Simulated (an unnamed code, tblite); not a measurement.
# Al$_{2}$ZnSe$_{4}$ with GFN2-xTB from a Python script

These are simulated results from tblite 0.8.0, not measurements. The cell began as a measured structure and was relaxed with r2SCAN in plane waves (unnamed code). All runs are without spin polarisation.

The symmetry is I-4 (No. 82, tetragonal); conventional cell a = 5.573 Å, c = 10.901 Å, 24.18 Å³ an atom. Around Al lie 4 Se at 2.40 Å; around Zn lie 4 Se at 2.47 Å; around Se lie 2 Al at 2.40 Å and 1 Zn at 2.47 Å.

tblite solves periodic systems at the zone centre alone, so the script builds a cluster of 2×2×1 conventional cells (56 atoms), which folds in a coarse mesh of k points.

Input script:

```python
import json
from ase import Atoms
from ase.build import make_supercell
from ase.units import Bohr, GPa, Hartree
from tblite.interface import Calculator

atoms = Atoms(['Al', 'Al', 'Zn', 'Se', 'Se', 'Se', 'Se'],
              cell=[[-2.78629959, 2.78629959, 5.45073961], [2.78629959, -2.78629959, 5.45073961], [2.78629959, 2.78629959, -5.45073961]],
              scaled_positions=[[0.75, 0.25, 0.5], [0.5, 0.5, 0.0], [0.0, 0.0, 0.0], [0.380069405, 0.392724106, 0.510206001], [0.607275894, 0.117481894, 0.987345299], [0.882518106, 0.869863404, 0.489793999], [0.130136596, 0.619930595, 0.012654701]],
              pbc=True)
cluster = make_supercell(atoms, [[0, 2, 2], [2, 0, 2], [1, 1, 0]])
calc = Calculator('GFN2-xTB', cluster.numbers, cluster.positions / Bohr, lattice=cluster.cell[:] / Bohr, periodic=cluster.pbc)
calc.set('temperature', 0.02 / Hartree)
calc.set('max-iter', 150)
res = calc.singlepoint()
levels = res.get('orbital-energies') * Hartree
nv = round(res.get('orbital-occupations').sum() / 2)
cells = len(cluster) // len(atoms)
out = {'energy_per_cell': res.get('energy') * Hartree / cells, 'homo': levels[nv - 1], 'lumo': levels[nv],
       'stress': (-res.get('virial') * Hartree / cluster.get_volume() / GPa).tolist(), 'charges': res.get('charges')[:len(atoms)].tolist(), 'electrons': 2 * nv / cells}
json.dump(out, open('results.json', 'w'))
for key, value in out.items():
    print(key, value)
```

Command: `python run.py`.

What it printed:

```
------------------------------------------------------------
  cycle        total energy    energy error   density error
------------------------------------------------------------
      1     -117.7031727607  -1.1813753E+02   4.0524301E-01
      2     -119.1331822272  -1.4300095E+00   5.3531599E-01
      3     -125.6654075205  -6.5322253E+00   2.2190300E-01
      4     -125.5082427751   1.5716475E-01   1.5030297E-01
      5     -126.0031647984  -4.9492202E-01   4.8204798E-02
      6     -126.0129311683  -9.7663699E-03   3.5363044E-02
      7     -126.0881405588  -7.5209390E-02   1.4279020E-02
      8     -126.0911677481  -3.0271893E-03   6.4281041E-03
      9     -126.0915823987  -4.1465062E-04   2.2424627E-03
     10     -126.0913503023   2.3209640E-04   2.0549968E-03
     11     -126.0916024102  -2.5210788E-04   9.8610651E-04
     12     -126.0916315717  -2.9161458E-05   3.6743058E-04
     13     -126.0916325716  -9.9995871E-07   1.7866749E-04
     14     -126.0916335968  -1.0251509E-06   8.0413994E-05
     15     -126.0916339047  -3.0796785E-07   4.7333485E-05
     16     -126.0916338675   3.7272883E-08   3.9956131E-05
     17     -126.0916338741  -6.6045942E-09   2.4476872E-05
     18     -126.0916339012  -2.7116585E-08   1.5550598E-05
------------------------------------------------------------

energy_per_cell -428.89101556601634
homo -10.699788839743903
lumo -7.316562175970629
stress [[2.080219181717031, 1.5992534951902548e-05, -3.2647216768318187e-06], [1.5992534952006624e-05, 2.080206358156874, -4.932769941871895e-06], [-3.2647216765590673e-06, -4.93276994138771e-06, 2.154556786356624]]
charges [0.45409875072962, 0.44675429524558896, 0.18405728236896846, -0.27127674706509086, -0.2712314446130155, -0.2712577397706687, -0.2712280231881199]
electrons 32.0
```

The cycle table is in hartree for the whole cluster, and the lines after it are in eV (the energy for one cell). The printed stress is in GPa and positive in compression, and the pressure is its mean diagonal.

GFN2-xTB gives a gap of 3.38 eV. On the same cell, plane-wave PBE (unnamed code, 6×6×6 k points and the special points) gives a gap of 2.28 eV and r2SCAN a gap of 2.87 eV; on shared hosts these took about 35 and 80 core-seconds on the 7-atom cell. Semilocal gaps usually lie below measured ones. xTB was fitted to molecules, so gaps, charges and pressures of solids can be far off, and the gap also depends on the size of the cluster.

The same script was run on cells scaled at fixed shape and fractional coordinates:

```tsv
volume (Å³/atom)	energy (meV/atom)	pressure (GPa, positive in compression)	gap (eV)
21.28	120.4	12.62	3.58
22.73	37.2	6.36	3.49
24.18	0.0	2.10	3.38
25.63	-4.7	-0.91	3.26
27.08	13.8	-3.09	3.13
```

A Birch-Murnaghan fit puts the minimum at 25.14 Å³/atom, 4.0 % above the given cell, with a bulk modulus of 49.3 GPa at fixed shape.

xTB was fitted mostly to molecules, and a small cluster samples few k points, so gaps, pressures and kinks along a curve can be far from a solid's.

Spin-orbit coupling is left out.
